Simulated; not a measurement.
# Zn3P2: the cost of one run

Method: DFT PBE, plane waves, PAW, scalar-relativistic, collinear spin.

### 1 The structure to begin with

The cell holds 10 atoms (P4Zn6): a = 5.685 Å, b = 5.685 Å, c = 5.685 Å, α = 90.00°, β = 90.00°, γ = 90.00°.

Coordinates:

```
Zn P
1.0
     5.68548    0.00000    0.00000
     0.00000    5.68548    0.00000
     0.00000    0.00000    5.68548
Zn P
6 4
Direct
  0.00000 0.50000 0.50000
  0.00000 0.50000 0.00000
  0.50000 0.00000 0.50000
  0.00000 0.00000 0.50000
  0.50000 0.00000 0.00000
  0.50000 0.50000 0.00000
  0.25000 0.25000 0.25000
  0.25000 0.75000 0.75000
  0.75000 0.75000 0.25000
  0.75000 0.25000 0.75000
```

### 2 Molecular dynamics

File input.yaml:

```yaml
crystal:
  lattice:
    - [5.685485, 0.0, 0.0]
    - [0.0, 5.685485, 0.0]
    - [0.0, 0.0, 5.685485]
  atoms:
    - { symbol: Zn, position: [0.0, 0.5, 0.5], spin: 0.2 }
    - { symbol: Zn, position: [0.0, 0.5, 0.0], spin: 0.2 }
    - { symbol: Zn, position: [0.5, 0.0, 0.5], spin: 0.2 }
    - { symbol: Zn, position: [0.0, 0.0, 0.5], spin: 0.2 }
    - { symbol: Zn, position: [0.5, 0.0, 0.0], spin: 0.2 }
    - { symbol: Zn, position: [0.5, 0.5, 0.0], spin: 0.2 }
    - { symbol: P, position: [0.25, 0.25, 0.25], spin: 0.2 }
    - { symbol: P, position: [0.25, 0.75, 0.75], spin: 0.2 }
    - { symbol: P, position: [0.75, 0.75, 0.25], spin: 0.2 }
    - { symbol: P, position: [0.75, 0.25, 0.75], spin: 0.2 }
kpoints:
  mp_grid: { grid: [3, 3, 3] }
magnetization:
  spin_polarized: true
scf:
  occupations: { method: cold, width: 0.15 }
hamiltonian:
  pseudopotentials: { kind: paw }
  xc: pbe
basis:
  ecutwfc: 420
  ecutrho_ratio: 9
md:
  timestep: 2.0
  n_steps: 40
  ensemble: nve
  temperature: 2000.0
  initial_velocities: maxwell_boltzmann
  seed: 406612
```

Run with:

```console
> dft run input.yaml --threads 2 --pin off --max-ram 2560MiB --backend cpu --events-out ev --progress --plain --runs-dir out
```

**Question.** How long does this run take on 2 threads of an Arm CPU, shared host, and how much memory does it need?

About 12 min, with a peak of 0.89 GiB.
